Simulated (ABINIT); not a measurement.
Crystal: Li2S.

```
S Li
1.0
     0.00000    2.84450    2.84450
     2.84450    0.00000    2.84450
     2.84450    2.84450    0.00000
S Li
1 2
Direct
  0.00000 0.00000 0.00000
  0.75000 0.75000 0.75000
  0.25000 0.25000 0.25000
```

Base run:

* Program: ABINIT 10.8.3 (patched build)
* Functional: PBE
* Potentials or basis: JTH PAW PBE v2.0
* Cutoff: 544 eV
* k mesh: 8 × 8 × 8
* Occupations: fermi-dirac, width 0.05 eV
* Spin: no spin polarisation

Its results: band gap on the k mesh 3.38 eV, indirect (least direct gap 4.28 eV); pressure 0.0 GPa.

**Question.** After a change of settings the same cell gave: band gap on the k mesh 4.11 eV, indirect (least direct gap 4.26 eV); pressure 0.3 GPa. Which change was it?
A. functional from PBE to revPBE
B. functional from PBE to PBEsol; k mesh from 8 × 8 × 8 to 10 × 10 × 10
C. k mesh from 8 × 8 × 8 to 3 × 3 × 3
D. functional from PBE to BLYP

**Answer.** C.

Caveats: some runs use coarse meshes; an odd mesh through Γ misses points on the zone boundary, where band edges often lie (some runs).

Timing: 7 timed runs behind this (inputs of 3 atoms) took 5.1 to 62 s of wall time each (median 46 s), on one thread of Arm Neoverse V1. Of these: PBE single point, 5.1 s; revPBE band structure, 46 s; PBE band structure, 46 s; BLYP band structure, 62 s. This isn't a like-for-like benchmark. The hosts were shared with other jobs.
